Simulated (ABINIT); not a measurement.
Wanted: the native input for an ABINIT 10.8.3 (patched build) run.

```yaml
Task: relaxation of cell and atoms
Functional: PBE
Potentials_or_basis: JTH PAW PBE v2.0
Cutoff: 517 eV
k_mesh: 8 × 8 × 8
Occupations: fermi-dirac, width 0.05 eV
Spin: no spin polarisation
Cell_freedom_optcell: 2
Cutoff_smearing_ecutsm_Ha: 0.5
Optimiser_ionmov: 22
Force_stop_Ha/bohr: 5e-05
Fine-grid_cutoff: 1034.03 eV
```

Crystal: MgSe.

```
Se Mg
1.0
     0.00000    2.72550    2.72550
     2.72550    0.00000    2.72550
     2.72550    2.72550    0.00000
Se Mg
1 1
Cartesian
  2.7255 2.7255 2.7255
  0.0000 0.0000 0.0000
```

These files were run (other wordings do the same):

run.abi

```
pp_dirpath "./"
pseudos "Se.GGA_PBE-JTH.xml, Mg.GGA_PBE-JTH.xml"

acell 7.2838341955 7.2838341955 7.2838341955
rprim
     0.0000000000     0.7071067812     0.7071067812
     0.7071067812     0.0000000000     0.7071067812
     0.7071067812     0.7071067812     0.0000000000
ntypat 2
znucl 34 12
natom 2
typat 1 2
xred
     0.5000000000     0.5000000000     0.5000000000
     0.0000000000     0.0000000000     0.0000000000
chkprim 0
chksymtnons 0
tolsym 1.0e-6

ecut 19.0
pawecutdg 38.0
pawxcdev 0

kptopt 1
ngkpt 8 8 8
nshiftk 1
shiftk 0.0 0.0 0.0

ixc 11

nband 12
occopt 3
tsmear 0.05 eV

nstep 100
tolvrs 1.0e-9

iomode 3
prtwf 0
prtden 0
prteig 0
prtebands 0

ionmov 22
ntime 60
tolmxf 5.0e-5
optcell 2
dilatmx 1.08
ecutsm 0.5
```

Potentials or basis: JTH PAW PBE v2.0.

Launch:

```console
$ abinit run.abi > log 2>&1
```

Results of the run:

```yaml
Relaxed_volume: 20.92 Å³/atom
Relaxed_cell: a = 3.896 Å, b = 3.896 Å, c = 3.896 Å, α = 60.00°, β = 60.00°, γ = 60.00°
Space_group_after_relaxing_to_0.05_Å: Fm-3m (No. 225)
Energy_gained_by_relaxing: 4.2 meV/atom
Ionic_steps: 4
Pressure_after_relaxing: 0.0 GPa
Band_gap_on_the_k_mesh: 1.75 eV, indirect (least direct gap 2.39 eV)
Valence_electrons_inside_the_program's_atomic_spheres: Se 4.04; Mg 8.18
```

It took 46 s on 1 thread of Arm Neoverse V1 (shared host), peak memory 0.11 GiB.
